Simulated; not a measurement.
The calculation used DFT PBE, scalar-relativistic, plane waves, PAW. All cells share a 420 eV cutoff and Γ-centred k meshes spaced at most about 0.3 Å⁻¹ (2π included). No spin polarisation.

All energies are static (0 K, no zero-point motion).

Question: Which of these relaxed structures of Al3GaN4 is the lowest in energy?
A. Space group Pm (No. 6), monoclinic, a = 5.083 Å, b = 3.151 Å, c = 5.455 Å, β = 90.0°. Around Al on its first site lie 4 N at 1.89–1.92 Å; Al on its second site is surrounded by 4 N at 1.91–1.92 Å; Ga has 4 N at 1.95–1.98 Å; around N on its first site lie 3 Al at 1.91 Å and 1 Ga at 1.98 Å; 4 more sites not described.
B. Space group Cmmm (No. 65), orthorhombic, a = 5.831 Å, b = 8.245 Å, c = 2.915 Å. Al on a site of symmetry mmm is surrounded by 6 N at 2.03 Å; Al on a site of symmetry 2/m has 6 N at 2.06 Å; Ga has 6 N at 2.09 Å; N on a site of symmetry m2m has 5 Al at 2.03–2.06 Å and 1 Ga at 2.09 Å; 1 more site not described.

Answer: A. The other, B, lies 265 meV/atom higher. Counting N atoms around Al and Ga (those within 1.25 times the shortest such distance or 1.15 times the sum of covalent radii): A has Al 4, Ga 4; B has Al 6, Ga 6. Origin: A, reached from a Materials Project cell; B, invented.

Cells relaxed within their symmetry can be saddle points. Some types were kept out of the candidates beforehand, so the set may lack a known form.
